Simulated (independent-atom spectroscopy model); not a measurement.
Data sheet for CuSbSe₂ from an independent-atom model

Density 5.942 g/cm³ (from a DFT-relaxed cell); formula mass 343 g/mol; mass fractions Cu 18.5 %, Sb 35.5 %, Se 46.0 %.

**X-ray optical constants.** With n = 1 − δ + iβ, δ and β are computed by summing Henke factors over the formula unit; they are rough near edges. The attenuation length counts photoabsorption alone, and no critical angle is given where β exceeds 0.3 δ.

```
hν (eV)          δ          β  attenuation length (μm)  critical angle (°)
  91.84  2.526e-02  3.776e-02                   0.0285                   –
    196  1.005e-02  8.826e-03                   0.0570                   –
    633  1.685e-03  9.163e-04                    0.170                   –
  676.8  1.524e-03  7.314e-04                    0.199                   –
 2293.2  1.923e-04  4.529e-05                    0.950                1.12
 6403.8  2.546e-05  2.227e-06                     6.92               0.409
 8047.8  1.603e-05  9.583e-07                     12.8               0.324
12398.4  6.588e-06  2.861e-07                     27.8               0.208
  15800  4.232e-06  2.518e-07                     24.8               0.167
  21000  2.410e-06  8.726e-08                     53.8               0.126
```

The total electron density is 1.54 per Å³.

**Photoelectron survey.** Peak areas are calculated for a homogeneous solid (computed cross sections, dipole angular factors, TPP-2M paths, tabulated binding energies of the elements, no chemical shifts). The TPP-2M gap parameter is set to 0, which shortens the paths if the solid is an insulator. Listed are full shells bound by more than 14 eV, with kinetic energy above 150 eV and area above 1 % of the strongest (a doublet is listed only if both partners pass the cuts on binding and kinetic energy, and then whole if its stronger partner passes 1 %); Auger lines and the 2s levels of N, O and F are left out, and shallow levels are bands in real solids.

Conditions: photon energy 1253.6 eV, 90° between source and analyser.

| binding energy (eV) | assignment | relative intensity |
| --- | --- | --- |
| 32.1 | Sb 4d5/2 | 16.9 |
| 33.3 | Sb 4d3/2 | 11.7 |
| 54.6 | Se 3d5/2 | 26.6 |
| 55.5 | Se 3d3/2 | 18.3 |
| 75.1 | Cu 3p3/2 | 14.8 |
| 77.3 | Cu 3p1/2 | 7.6 |
| 95.6 | Sb 4p | 23.7 |
| 122.5 | Cu 3s | 8.3 |
| 153.2 | Sb 4s | 7.0 |
| 160.7 | Se 3p3/2 | 49.8 |
| 166.5 | Se 3p1/2 | 25.5 |
| 229.6 | Se 3s | 22.7 |
| 528.2 | Sb 3d5/2 | 100.0 |
| 537.5 | Sb 3d3/2 | 68.1 |
| 766.4 | Sb 3p3/2 | 40.2 |
| 812.7 | Sb 3p1/2 | 17.6 |
| 932.7 | Cu 2p3/2 | 59.4 |
| 940.0 | Sb 3s | 11.1 |
| 952.3 | Cu 2p1/2 | 29.2 |
| 1096.7 | Cu 2s | 12.7 |

**X-ray fluorescence.** Simulated primary fluorescence of a thick homogeneous sample (Sherman equation, xraylib cascade cross sections); no secondary enhancement or detector response. Only a fixed set of main lines is modelled (Kα, Kβ; from Sc Lℓ, Lη, Lα, Lβ1-4,6,15, Lγ1-3; from Gd Mα and Mβ, which are rough), and Siegbahn partners within 80 eV are merged at their weighted mean. Lines under 1 keV or 0.3 % are left out.

Conditions: 17.479 keV photons, incidence 30°, take-off 60° from the surface.

| energy (keV) | assignment | relative intensity | depth (μm) |
| --- | --- | --- | --- |
| 3.604 | Sb Lα1,2 | 0.61 | 2.3 |
| 3.844 | Sb Lβ1 | 0.36 | 2.6 |
| 8.041 | Cu Kα1,2 | 16.9 | 6.4 |
| 8.905 | Cu Kβ1,3 | 2.6 | 7.4 |
| 11.208 | Se Kα1,2 | 100.0 | 8.4 |
| 12.494 | Se Kβ1,3 | 17.1 | 9.5 |
| 12.652 | Se Kβ2 | 0.95 | 9.7 |

The depth is the 1/e sampling depth of each line in this geometry.

**Electron mean free paths.** Calculated: TPP-2M for λ, Dirac partial waves of free atoms for elastic scattering, and the effective attenuation length L = λ(1 − 0.738 ω), ω being the single-scattering albedo. The TPP-2M gap parameter is set to 0, which shortens the paths if the solid is an insulator. Both formulas are extrapolated above 2 keV.

TPP-2M valence count per formula unit: 28; free-electron plasmon energy 20.1 eV.

```
energy (eV)  inelastic λ (nm)  elastic (nm)  transport (nm)  albedo  attenuation length (nm)
        200             0.666         0.591            1.46   0.314                    0.511
        202             0.669         0.593            1.46   0.314                    0.514
        300             0.842         0.678            1.80   0.319                    0.644
        700              1.50          1.01            3.84   0.281                     1.19
       1400              2.53          1.45            8.82   0.223                     2.11
       2000              3.35          1.76            14.1   0.192                     2.87
       3480              5.24          2.43            30.8   0.145                     4.68
       5000              7.06          3.02            52.4   0.119                     6.44
```
